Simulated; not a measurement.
# CrB2 under changes of volume

One of the cells (7.817 Å³/atom); the others are scaled copies at fixed shape and fractional positions:

```xyz
3
Lattice="2.9700 0.0000 0.0000 -1.4850 2.5721 0.0000 0.0000 0.0000 3.0700" Properties=species:S:1:pos:R:3 pbc="T T T"
Cr    0.0000    0.0000    0.0000
B     1.4850    0.8574    1.5350
B     0.0000    1.7147    1.5350
```

| Quantity | Value |
| --- | --- |
| Program | unnamed code |
| Functional | PBEsol |
| Potentials or basis | all-electron LAPW, scalar-relativistic |
| Cutoff | 295 eV (chosen from the basis error) |
| Basis error allowed | 0.002 eV/atom |
| k mesh | 10 × 10 × 9 |
| Occupations | fermi-dirac, width 0.05 eV |
| Spin | collinear spin, ferromagnetic start |
| Starting moments | [3.0, 0.0, 0.0] μB |

| volume (Å³/atom) | energy over the lowest point (meV/atom) | pressure (GPa) | moment (μB per cell) |
| --- | --- | --- | --- |
| 7.348 | 1.69 | 4.7 | 0.84 |
| 7.505 | 0.00 | -1.3 | 0.93 |
| 7.661 | ? | ? | ? |
| 7.817 | 12.67 | -11.4 | 1.15 |
| 7.974 | 25.87 | -15.6 | 1.25 |
| 8.130 | 43.07 | -19.4 | 1.34 |
| 8.286 | 63.98 | -22.6 | 1.45 |

**Question.** What does the run at 7.661 Å³/atom give?

**Answer.** Energy over the lowest point 3.86 meV/atom; pressure -6.7 GPa; moment 1.04 μB per cell.

Worked out: A Birch-Murnaghan fit of order 3 (a polynomial in V^(-2/3)) to the other rows has its minimum at 7.47 Å³/atom with B0 = V·E''(V) = 273 GPa and B' = 3.8 at fixed shape and positions, which overstates the stiffness. It gives 3.87 meV/atom at 7.661 Å³/atom, against the run's 3.86, and -dE/dV = -6.5 GPa, against -6.7. A straight line through the other rows of the moment, of slope 0.653 μB per Å³/atom, gives 1.04 μB, against the run's 1.04.

Energies are extrapolated to zero smearing.

Caveats: a cell with one magnetic atom can't hold antiferromagnetic order, which such compounds often take.

Run times: 7 timed runs behind this (PBEsol single point; inputs of 3 atoms) took 3.9 to 7.1 s of wall time each (median 4.1 s), on 4 threads of Intel Xeon 6975P-C (Granite Rapids). Launch command: `dft run input.yaml --threads 4 --pin off --max-ram 12288MiB --backend cpu --events-out ev --progress --plain --runs-dir out`. The hosts were shared with other jobs. The program was a development build.
